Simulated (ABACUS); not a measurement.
# Nb (Im-3m) in ABACUS: a series of runs

The runs below take Nb through band structure, equation of state, with PBE, HLE16.

Program: ABACUS 3.10.1. These are calculated values, not measurements. Logs are shortened: lines on timing, memory, paths and dates and some standing lists are left out, and cuts for length are marked.

**What was measured.**

From “Pressure effects on the electronic structure and superconductivity of (TaNb)0.67(HfZrTi)0.33 high entropy alloy”, 2019, arxiv:1910.08312, for a bulk crystal of Nb: bulk modulus 169 GPa.

The results are compared with them further down.

### Step 1. Starting point

It takes space group Im-3m (No. 229, cubic). Conventional cell: a = 3.328 Å, b = 3.328 Å, c = 3.328 Å, α = 90.00°, β = 90.00°, γ = 90.00°. Nb (site symmetry m-3m) is surrounded by 8 Nb at 2.88 Å.

### Step 2. Band structure, PBE

INPUT

```
INPUT_PARAMETERS
suffix              Nb
calculation         nscf
basis_type          pw
pseudo_dir          ./
symmetry            -1
dft_functional      pbe
ecutwfc             82.0
pseudo_rcut         10
nspin               1
nbands              17
ks_solver           dav
smearing_method     fd
smearing_sigma      0.00367493
scf_thr             1e-08
scf_nmax            100
mixing_type         broyden
mixing_beta         0.7
init_chg            file
pw_diag_thr         1e-07
out_band            1
kpar                4
```

STRU

```
ATOMIC_SPECIES
Nb 92.9064 Nb.upf

LATTICE_CONSTANT
1.8897261246

LATTICE_VECTORS
-1.6639500000 1.6639500000 1.6639500000
1.6639500000 -1.6639500000 1.6639500000
1.6639500000 1.6639500000 -1.6639500000

ATOMIC_POSITIONS
Direct

Nb
0.0
1
0.0000000000 0.0000000000 0.0000000000 1 1 1
```

KPT

```
K_POINTS
8
Line
0.00000000 0.00000000 0.00000000 10 // G
0.50000000 -0.50000000 0.50000000 10 // H
0.00000000 0.00000000 0.50000000 10 // N
0.00000000 0.00000000 0.00000000 10 // G
0.25000000 0.25000000 0.25000000 10 // P
0.50000000 -0.50000000 0.50000000 1 // H
0.25000000 0.25000000 0.25000000 10 // P
0.00000000 0.00000000 0.50000000 1 // N
```

Potentials or basis: PseudoDojo NC SR 0.4.1 PBE standard, plane waves.

Launch:

```
$ OMP_NUM_THREADS=1 mpirun -np 4 abacus > log
```

running log:

```text
ABACUS v3.10.1

               Atomic-orbital Based Ab-initio Computation at UStc

 ------------------------------------------------------------------------------------

 READING GENERAL INFORMATION
                           global_out_dir = OUT.Nb/
                           global_in_card = INPUT
                               pseudo_dir = ./
                              orbital_dir =
                                    DSIZE = 4
                                    GSIZE = 1

 READING UNITCELL INFORMATION
                                    ntype = 1
                  lattice constant (Bohr) = 1.88973
              lattice constant (Angstrom) = 1

 READING ATOM TYPE 1
                               atom label = Nb
                      L=0, number of zeta = 1
                      L=1, number of zeta = 1
                      L=2, number of zeta = 1
             number of atom for this type = 1

                        TOTAL ATOM NUMBER = 1
DIRECT COORDINATES
    atom                   x                   y                   z     mag                  vx                  vy                  vz
taud_Nb1            0.0000000000        0.0000000000        0.0000000000  0.0000        0.0000000000        0.0000000000        0.0000000000

                          Volume (Bohr^3) = 124.359
                             Volume (A^3) = 18.4281

 Lattice vectors: (Cartesian coordinate: in unit of a_0)
             -1.66395            +1.66395            +1.66395
             +1.66395            -1.66395            +1.66395
             +1.66395            +1.66395            -1.66395
 Reciprocal vectors: (Cartesian coordinate: in unit of 2 pi/a_0)
                   +0            +0.30049            +0.30049
             +0.30049                  +0            +0.30049
             +0.30049            +0.30049                  +0
 The esolver type has been set to : ksdft_pw

                PAO radial cut off (Bohr) = 10

 Read in pseudopotential file is Nb.upf
                     pseudopotential type = NC
          exchange-correlation functional = PBE
                 nonlocal core correction = 1
                        valence electrons = 13
                                     lmax = 2
                           number of zeta = 4
                     number of projectors = 6
                           L of projector = 0
                           L of projector = 0
                           L of projector = 1
                           L of projector = 1
                           L of projector = 2
                           L of projector = 2
     initial pseudo atomic orbital number = 10

 SETUP THE ELECTRONS NUMBER
            electron number of element Nb = 13
      total electron number of element Nb = 13
            AUTOSET number of electrons:  = 13
                           occupied bands = 7
                                   NBANDS = 17
                                   NLOCAL = 9

%%%%%%%%%%%%%%%%%%%%%%%%%%%%%%%%%%%%%%%%%%%%%%%%%%%%%%%%%%%%%%%%%%%%%%%%%%%%%%%%%%%%%%%%%%%%%%%%%%%%%%%%%%
 Warning: the number of valence electrons in pseudopotential > 5 for Nb: [Kr] 4d4 5s1
 Pseudopotentials with additional electrons can yield (more) accurate outcomes, but may be less efficient.
 If you're confident that your chosen pseudopotential is appropriate, you can safely ignore this warning.
%%%%%%%%%%%%%%%%%%%%%%%%%%%%%%%%%%%%%%%%%%%%%%%%%%%%%%%%%%%%%%%%%%%%%%%%%%%%%%%%%%%%%%%%%%%%%%%%%%%%%%%%%%

 SETUP THE PLANE WAVE BASIS
 energy cutoff for charge/potential (unit:Ry) = 328
            fft grid for charge/potential = [ 32, 32, 32 ]
                        fft grid division = [ 1, 1, 1 ]
        big fft grid for charge/potential = [ 32, 32, 32 ]
                                     nbxx = 32768
                                     nrxx = 32768

 SETUP PLANE WAVES FOR CHARGE/POTENTIAL
                    number of plane waves = 12527
                         number of sticks = 731

 PARALLEL PW FOR CHARGE/POTENTIAL
     PROC   COLUMNS(POT)             PW
        1            731          12527
 --------------- sum -------------------
        1            731          12527
                            number of |g| = 153
                                  max |g| = 29.6165
                                  min |g| = 0

----------- Double Check Mixing Parameters Begin ------------
mixing_type: broyden
mixing_beta: 0.7
mixing_gg0: 1
mixing_gg0_min: 0.1
mixing_ndim: 8
----------- Double Check Mixing Parameters End ------------

 SETUP K-POINTS
                                    nspin = 1
                                   nkstot = 62
K-POINTS DIRECT COORDINATES
 KPOINTS    DIRECT_X    DIRECT_Y    DIRECT_Z  WEIGHT
       1  0.00000000  0.00000000  0.00000000  1.0000
       2  0.05000000 -0.05000000  0.05000000  1.0000
       3  0.10000000 -0.10000000  0.10000000  1.0000
       4  0.15000000 -0.15000000  0.15000000  1.0000
       5  0.20000000 -0.20000000  0.20000000  1.0000
       6  0.25000000 -0.25000000  0.25000000  1.0000
       7  0.30000000 -0.30000000  0.30000000  1.0000
       8  0.35000000 -0.35000000  0.35000000  1.0000
       9  0.40000000 -0.40000000  0.40000000  1.0000
      10  0.45000000 -0.45000000  0.45000000  1.0000
      11  0.50000000 -0.50000000  0.50000000  1.0000
      12  0.45000000 -0.45000000  0.50000000  1.0000
      13  0.40000000 -0.40000000  0.50000000  1.0000
      14  0.35000000 -0.35000000  0.50000000  1.0000
      15  0.30000000 -0.30000000  0.50000000  1.0000
      16  0.25000000 -0.25000000  0.50000000  1.0000
      17  0.20000000 -0.20000000  0.50000000  1.0000
      18  0.15000000 -0.15000000  0.50000000  1.0000
      19  0.10000000 -0.10000000  0.50000000  1.0000
      20  0.05000000 -0.05000000  0.50000000  1.0000
      21  0.00000000  0.00000000  0.50000000  1.0000
      22  0.00000000  0.00000000  0.45000000  1.0000
      23  0.00000000  0.00000000  0.40000000  1.0000
      24  0.00000000  0.00000000  0.35000000  1.0000
      25  0.00000000  0.00000000  0.30000000  1.0000
      26  0.00000000  0.00000000  0.25000000  1.0000
      27  0.00000000  0.00000000  0.20000000  1.0000
      28  0.00000000  0.00000000  0.15000000  1.0000
      29  0.00000000  0.00000000  0.10000000  1.0000
      30  0.00000000  0.00000000  0.05000000  1.0000
[... 32 further k points ...]

           k-point number in this process = 16
       minimum distributed K point number = 15

[... K-POINTS CARTESIAN COORDINATES: 16 rows ...]

[... K-POINTS DIRECT COORDINATES: 16 rows ...]

 SETUP PLANE WAVES FOR WAVE FUNCTIONS
     energy cutoff for wavefunc (unit:Ry) = 82
              fft grid for wave functions = [ 32, 32, 32 ]
                    number of plane waves = 2123
                         number of sticks = 221

 PARALLEL PW FOR WAVE FUNCTIONS
     PROC   COLUMNS(POT)             PW
        1            221           2123
 --------------- sum -------------------
        1            221           2123

 SETUP NONLOCAL PSEUDOPOTENTIALS IN PLANE WAVE BASIS
 Nb non-local projectors:
 projector 1 L=0
 projector 2 L=0
 projector 3 L=1
 projector 4 L=1
 projector 5 L=2
 projector 6 L=2
      TOTAL NUMBER OF NONLOCAL PROJECTORS = 18

 Init Non-Local PseudoPotential table :
 Init Non-Local-Pseudopotential done.

                                     npwx = 1572

 Make real space PAO into reciprocal space.
       max mesh points in Pseudopotential = 1001
     dq(describe PAO in reciprocal space) = 0.01
                                    max q = 1091

 number of pseudo atomic orbitals for Nb is 4
WARNING: norm of atomic wavefunction # 3 of atomic type Nb is 0.999884, renormalized
WARNING: norm of atomic wavefunction # 4 of atomic type Nb is 0.999302, renormalized

 -------------------------------------------
 NONSELF-CONSISTENT
 -------------------------------------------
                                 init_chg = file
 try to read charge from file
 Read in the charge density: OUT.Nb//Nb-CHARGE-DENSITY.restart

 PW ALGORITHM --------------- ION=   1  ELEC=   1--------------------------------
 k(1/62) Iter steps (avg)=13 threshold=1e-07
 k(2/62) Iter steps (avg)=15 threshold=1e-07
 k(3/62) Iter steps (avg)=15 threshold=1e-07
 k(4/62) Iter steps (avg)=17 threshold=1e-07
 k(5/62) Iter steps (avg)=15 threshold=1e-07
 k(6/62) Iter steps (avg)=15 threshold=1e-07
 k(7/62) Iter steps (avg)=20 threshold=1e-07
 k(8/62) Iter steps (avg)=14 threshold=1e-07
 k(9/62) Iter steps (avg)=16 threshold=1e-07
 k(10/62) Iter steps (avg)=23 threshold=1e-07
 k(11/62) Iter steps (avg)=15 threshold=1e-07
 k(12/62) Iter steps (avg)=27 threshold=1e-07
 k(13/62) Iter steps (avg)=23 threshold=1e-07
 k(14/62) Iter steps (avg)=20 threshold=1e-07
 k(15/62) Iter steps (avg)=17 threshold=1e-07
 k(16/62) Iter steps (avg)=16 threshold=1e-07
[... levels at 16 k points of this process ...]

 Density error is 0.00000000000
                          Error Threshold = 1.00000000000e-07
----------------------------------------------------------
     Energy           Rydberg                 eV
----------------------------------------------------------
 E_KohnSham     -124.6310431247      -1695.6923341793
 E_KS(sigma->0) -124.6303298860      -1695.6826300690
 E_Harris       -124.6310431247      -1695.6923341793
 E_band         -5.2714429884        -71.7216613238
 E_one_elec     -15.9054594726       -216.4048781359
 E_Hartree      15.1860940958        206.6174100675
 E_xc           -26.1128115259       -355.2830275524
 E_Ewald        -97.7974397446       -1330.6024303378
 E_entropy(-TS) -0.0014264774        -0.0194082208
 E_descf        0.0000000000         0.0000000000
 E_exx          0.0000000000         0.0000000000
 E_Fermi        1.3159003922         17.9037433350
----------------------------------------------------------

 charge density convergence is achieved
 final etot is -1695.6923342 eV
 EFERMI = 17.903743335 eV

 STATE ENERGY(eV) AND OCCUPATIONS    NSPIN == 1
 1/16 kpoint (Cartesian) = 0.0000 0.0000 0.0000 (1553 pws)
       1       -36.8566      0.0322581
       2       -12.2197      0.0322581
       3       -12.2197      0.0322581
       4       -12.2197      0.0322581
       5        11.6466      0.0322581
       6        17.8901      0.0183225
       7        17.8901      0.0183225
       8        17.8901      0.0183225
       9        20.7205    1.10291e-26
      10        20.7205    1.10291e-26
      11        31.7468        0.00000
      12        31.7468        0.00000
      13        31.7468        0.00000
      14        42.2142        0.00000
      15        42.2142        0.00000
      16        45.0747        0.00000
      17        45.0747        0.00000

 2/16 kpoint (Cartesian) = 0.0000 0.030049 0.0000 (1533 pws)
       1       -36.8459      0.0322581
       2       -12.2659      0.0322581
       3       -12.2401      0.0322581
       4       -12.2401      0.0322581
       5        11.8476      0.0322581
       6        17.8687      0.0215577
       7        17.8687      0.0215577
       8        17.9808     0.00568638
       9        20.4216    4.35216e-24
      10        20.8225    1.43568e-27
      11        32.0217        0.00000
      12        32.0926        0.00000
      13        32.0926        0.00000
      14        40.0928        0.00000
      15        42.5540        0.00000
      16        44.8524        0.00000
      17        44.8524        0.00000

 3/16 kpoint (Cartesian) = 0.0000 0.060098 0.0000 (1537 pws)
       1       -36.8150      0.0322581
       2       -12.3918      0.0322581
       3       -12.2995      0.0322581
       4       -12.2995      0.0322581
       5        12.4193      0.0322581
       6        17.8387      0.0253566
       7        17.8387      0.0253566
       8        18.2501    3.16220e-05
       9        19.6433    2.50515e-17
      10        21.1052    5.02541e-30
      11        32.7187        0.00000
      12        33.0716        0.00000
      13        33.0716        0.00000
      14        37.0960        0.00000
      15        43.5757        0.00000
      16        43.9997        0.00000
      17        43.9997        0.00000

 4/16 kpoint (Cartesian) = 0.0000 0.090147 0.0000 (1549 pws)
       1       -36.7681      0.0322581
       2       -12.5648      0.0322581
       3       -12.3930      0.0322581
       4       -12.3930      0.0322581
       5        13.2669      0.0322581
       6        17.8785      0.0201220
       7        17.8785      0.0201220
       8        18.6169    2.06220e-08
       9        18.6881    4.96202e-09
      10        21.4913    2.22734e-33
      11        33.5982        0.00000
      12        34.4871        0.00000
      13        34.4927        0.00000
      14        34.4927        0.00000
      15        42.4459        0.00000
      16        42.4459        0.00000
      17        45.2640        0.00000

 5/16 kpoint (Cartesian) = 0.0000 0.12020 0.0000 (1545 pws)
       1       -36.7109      0.0322581
       2       -12.7455      0.0322581
       3       -12.5121      0.0322581
       4       -12.5121      0.0322581
       5        14.2229      0.0322581
       6        17.5319      0.0322391
       7        18.0691     0.00113919
       8        18.0691     0.00113919
       9        19.2771    3.80271e-14
      10        21.8494    1.72461e-36
      11        32.6937        0.00000
      12        34.4939        0.00000
      13        35.7910        0.00000
      14        35.7910        0.00000
      15        40.9722        0.00000
      16        40.9722        0.00000
      17        46.5098        0.00000

 6/16 kpoint (Cartesian) = 0.0000 0.15024 0.0000 (1541 pws)
       1       -36.6502      0.0322581
       2       -12.8998      0.0322581
       3       -12.6457      0.0322581
       4       -12.6457      0.0322581
       5        15.0200      0.0322581
       6        16.5068      0.0322581
       7        18.4696    3.92648e-07
       8        18.4696    3.92648e-07
       9        19.9879    2.54590e-20
      10        22.1207    7.59339e-39
      11        32.0380        0.00000
      12        35.3348        0.00000
      13        35.4249        0.00000
      14        35.4249        0.00000
      15        41.3571        0.00000
      16        41.3571        0.00000
      17        44.8822        0.00000

[... levels at 10 further k points ...]

 --------------------------------------------
 !FINAL_ETOT_IS -1695.692334179342 eV
 --------------------------------------------

 Output bands in file: OUT.Nb/BANDS_1.dat
```

Wall time 2.7 s (4 MPI ranks of Intel Xeon Platinum 8488C (Sapphire Rapids), shared host); peak memory 0.32 GiB.

Levels at the corners of the path, in eV from the Fermi level:
```
point  band 3  band 4  band 5  band 6  band 7  band 8  band 9  band 10
    Γ  -29.74  -29.74   -5.87    0.37    0.37    0.37    3.20     3.20
    H  -30.61  -30.61   -3.60   -3.60    5.45    5.45    5.45     8.90
    N  -30.14  -29.75   -3.63   -1.60    2.18    3.22    3.88     6.19
    Γ  -29.74  -29.74   -5.87    0.37    0.37    0.37    3.20     3.20
    P  -30.38  -30.38   -1.08   -1.08   -1.08    4.01    4.01     9.24
    H  -30.61  -30.61   -3.60   -3.60    5.45    5.45    5.45     8.90
    P  -30.38  -30.38   -1.08   -1.08   -1.08    4.01    4.01     9.24
    N  -30.14  -29.75   -3.63   -1.60    2.18    3.22    3.88     6.19
```

Caveat: the density is read from an earlier self-consistent run, whose mesh may be coarse.

(Part 1 of 2 ends here.)
